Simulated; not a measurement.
Runs of the program on Sn2Pt. Symmetry: Fm-3m, No. 225, cubic system. The conventional cell has a = 6.425 Å, b = 6.425 Å, c = 6.425 Å, α = 90.00°, β = 90.00°, γ = 90.00°. Pt (site symmetry m-3m) has 8 Sn at 2.78 Å as nearest neighbours. Sn (site symmetry -43m) has 4 Pt at 2.78 Å as nearest neighbours.

```tsv
potentials or basis	cutoff (eV)	gap on the mesh (eV)	pressure (GPa)
PseudoDojo stringent (PBE files)	1388	none	6.6
PseudoDojo standard (PBE files)	1143	none	6.4
built-in PAW earlier set	640	none	6.5
built-in PAW earlier set	900	none	6.5
built-in PAW	420	none	6.5
NC	1143	none	6.6
SPMS NC	571	none	(a)
```

Alike in all rows: task band structure; level PBE; no spin polarisation; cell as given; k mesh 7 × 7 × 7; smearing fermi-dirac 0.05 eV.

**Question.** Estimate the missing entries.

**Answer.** (a) 6.8.

Caveats: spin-orbit coupling is left out, which moves the levels of the heavy elements.

A k mesh can miss the band edges, and the runs leave out spin-orbit coupling on Pt, Sn.

A gap of «none» marks a metal or a gap under the smearing width.

The runs don't all hold the same shells in valence.

Timing: 7 timed runs behind this (PBE band structure; inputs of 3 atoms) took 5.2 to 21 s of wall time each (median 17 s), on 2 threads of Arm Neoverse V2. Launch command: `dft run input.yaml --threads 2 --pin off --max-ram 5632MiB --backend cpu --events-out ev --progress --plain --runs-dir out`. The hosts were shared, and the program was a development build.
